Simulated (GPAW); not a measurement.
Runs of GPAW 26.7.0 on NaCl. It takes space group Fm-3m (No. 225, cubic). The conventional cell has a = 5.588 Å, b = 5.588 Å, c = 5.588 Å, α = 90.00°, β = 90.00°, γ = 90.00°. Cl (site symmetry m-3m) is surrounded by 6 Na at 2.79 Å. Na (site symmetry m-3m) is surrounded by 6 Cl at 2.79 Å. The cell is a database's computed one.

| task | level | potentials or basis | cell | k mesh | cutoff (eV) | smearing | maxiter | optimizer | fmax | max steps | convergence | mesh quality | gap on the mesh (eV) | pressure (GPa) |
| --- | --- | --- | --- | --- | --- | --- | --- | --- | --- | --- | --- | --- | --- | --- |
| relaxation of cell and atoms | PBEsol | PAW data sets generated in the run's folder for this functional, pw | relaxed | 8 × 8 × 8 | 800 | fermi-dirac 0.05 eV | 150 | BFGS | 0.02 eV/Å | 60 | density=1e-05 forces=0.0001 | not flagged | 5.01 | 0.0 |
| relaxation of cell and atoms | PBEsol | PAW data sets generated in the run's folder for this functional, pw | relaxed to 5 GPa | 8 × 8 × 8 | 800 | fermi-dirac 0.05 eV | 150 | BFGS | 0.02 eV/Å | 60 | density=1e-05 forces=0.0001 | not flagged | (c) | 4.9 |
| relaxation of cell and atoms | PBEsol | PAW data sets generated in the run's folder for this functional, pw | relaxed to 2 GPa | 8 × 8 × 8 | 800 | fermi-dirac 0.05 eV | 150 | BFGS | 0.02 eV/Å | 60 | density=1e-05 forces=0.0001 | not flagged | 5.28 | 2.1 |
| relaxation of cell and atoms | PBEsol | PAW data sets generated in the run's folder for this functional, pw | relaxed to 10 GPa | 8 × 8 × 8 | 800 | fermi-dirac 0.05 eV | 150 | BFGS | 0.02 eV/Å | 60 | density=1e-05 forces=0.0001 | not flagged | (a) | 10.0 |
| relaxation of cell and atoms | PBEsol | PAW data sets generated in the run's folder for this functional, pw | relaxed to 20 GPa | 8 × 8 × 8 | 800 | fermi-dirac 0.05 eV | 150 | BFGS | 0.02 eV/Å | 60 | density=1e-05 forces=0.0001 | not flagged | (b) | 20.0 |
| relaxation of cell and atoms | PBEsol | PAW data sets generated in the run's folder for this functional, pw | relaxed to 30 GPa | 8 × 8 × 8 | 800 | fermi-dirac 0.05 eV | 150 | BFGS | 0.02 eV/Å | 60 | density=1e-05 forces=0.0001 | not flagged | 6.89 | 30.0 |
| single point | PBE | GPAW PAW data sets (gpaw-data 1.2.1), pw | as given | 7 × 7 × 7 | 600 | fermi-dirac 0.05 eV | 120 | - | - | - | default | not flagged | 5.22 | 1.5 |

Alike in all rows: no spin polarisation.

Question: Fill in the values left out.

Answer: (a) 6.01; (b) 6.68; (c) 5.57.

Caveats: the real-space grid changes only in steps as the cell moves (some runs); the cutoff is short for stress and forces, so pressures can be off by a GPa or more (some runs).

A k mesh can miss the band edges.

Wall time of the runs with 2 atoms in the input: PBE single point, 7.8 s on one thread of Arm Neoverse V2; PBEsol cell relaxation (6 runs), 52 to 81 s each on one thread of Arm Neoverse V1. The times give a sense of scale, and aren't a controlled comparison. The hosts were shared with other jobs, which can slow a run.
